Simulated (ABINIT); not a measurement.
Crystal: AlAs.

```
As Al
1.0
     0.00000    2.83040    2.83040
     2.83040    0.00000    2.83040
     2.83040    2.83040    0.00000
As Al
1 1
Direct
  0.75000 0.75000 0.75000
  0.00000 0.00000 0.00000
```

Base run:

```yaml
Program: ABINIT 10.8.3 (patched build)
Functional: RPBE
Potentials_or_basis: JTH PAW PBE v2.0
Cutoff: 544 eV
k_mesh: 8 × 8 × 8
Occupations: fermi-dirac, width 0.05 eV
Spin: no spin polarisation
```

Its results: band gap on the k mesh 1.51 eV, indirect (least direct gap 2.18 eV); pressure 4.1 GPa.

Q: After a change of settings the same cell gave: band gap on the k mesh 1.44 eV, indirect (least direct gap 2.04 eV); pressure 2.6 GPa. Which change was it?
A. functional from RPBE to PBE; k mesh from 8 × 8 × 8 to 3 × 3 × 3
B. functional from RPBE to LDA-Teter; potentials or basis from JTH PAW PBE v2.0 to JTH PAW LDA v2.0
C. functional from RPBE to PBE
D. functional from RPBE to PBEsol; k mesh from 8 × 8 × 8 to 5 × 5 × 5

A: C.

PBE binds more tightly than RPBE, so the same cell stands under less pressure.

Caveats: the PAW data sets were made with another functional, which shifts forces and pressure a little (some runs).

The runs don't all hold the same shells in valence.

Time and hardware: 9 timed runs behind this (inputs of 2 atoms) took 6.8 to 68 s of wall time each (median 28 s), on one thread of Intel Xeon Platinum 8259CL (Skylake/Cascade Lake). Among them: PBE single point (4 runs), 6.8 to 28 s each; PBE band structure, 68 s. Each time covers all that its run computed. The hosts were shared with other jobs, which can slow a run.
